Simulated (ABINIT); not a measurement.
Runs of ABINIT 10.8.3 (patched build) on InTe. It takes space group Fm-3m (No. 225, cubic). Conventional cell: a = 6.160 Å, b = 6.160 Å, c = 6.160 Å, α = 90.00°, β = 90.00°, γ = 90.00°. Te (site symmetry m-3m) is surrounded by 6 In at 3.08 Å. In (site symmetry m-3m) is surrounded by 6 Te at 3.08 Å. 

| level | gap on the mesh (eV) | pressure (GPa) |
| --- | --- | --- |
| BLYP | none | 6.8 |
| PW91 | none | (c) |
| RPBE | none | 4.3 |
| WC | none | 0.0 |
| LDA | none | -1.6 |
| AM05 | none | (b) |
| revPBE | none | (a) |
| PBEsol | none | -0.2 |

Alike in all rows: task single point; potentials or basis JTH PAW PBE v2.0; no spin polarisation; cell as given; k mesh 8 × 8 × 8; cutoff (eV) 707; smearing fermi-dirac 0.05 eV.

Estimate the missing entries.

(a) 3.9; (b) 0.1; (c) 2.7.

Caveats: the PAW data sets were made with another functional, which shifts forces and pressure a little.

A k mesh can miss the band edges, and the runs leave out spin-orbit coupling on In, Te.

A gap of «none» marks a metal or a gap under the smearing width.

Runs at the PBE level aren't shown here.

Run times: 8 timed runs behind this (inputs of 2 atoms) took 22 to 33 s of wall time each (median 26 s), on one thread of Intel Xeon 6975P-C (Granite Rapids). Among them: LDA single point, 22 s; AM05 single point, 33 s. The times give a sense of scale, and aren't a controlled comparison. The hosts were shared with other jobs.
